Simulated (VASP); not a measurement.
Input of a VASP 6.6.1 run:

The input INCAR:

```
PREC     = Accurate       # precision mode
ENCUT    = 520            # plane-wave cutoff, eV
EDIFF    = 1E-6           # SCF threshold, eV
ISMEAR   = 0              # smearing method
SIGMA    = 0.1            # smearing width, eV
LREAL    = False          # projectors in reciprocal space
LASPH    = True           # aspherical terms in the spheres
NELM     = 100            # most SCF steps
ALGO     = Fast           # electronic algorithm
ISIF     = 2              # what is computed and relaxed
LWAVE    = False          # write WAVECAR
LCHARG   = False          # write CHGCAR
GGA      = PS             # functional
NBANDS   = 18             # bands
```

File KPOINTS:

```
Automatic mesh
0
Gamma
  14 14 12
```

POSCAR

```
ZnPd
1.0
    2.9385581187      0.0000000000      0.0000000000
    0.0000000000      2.8582889652      0.0000000000
    0.0000000000      0.0000000000      3.2845335607
Zn Pd
1 1
Direct
    0.5000000000      0.5000000000      0.5000000000
    0.0000000000      0.0000000000      0.0000000000
```

Potentials or basis: VASP PAW PBE potentials, release 64 (Zn, Pd).

Launch:

```sh
$ cat potpaw_PBE.64/Zn/POTCAR potpaw_PBE.64/Pd/POTCAR > POTCAR
$ mpirun -np 1 vasp_std > vasp.out
```

(1) What does it give for the band gap on the k mesh?

(2) Estimate the pressure.

Results:

(1) none (metal or under the smearing width).

(2) -0.7 GPa.

Caveat: the PAW data sets were made with another functional, which shifts forces and pressure a little.

Run time: the PBEsol single point behind this (2 atoms in its input) took 78 s of wall time on one MPI rank of Intel Xeon Platinum 8488C (Sapphire Rapids). The host was shared, so the time is rough.
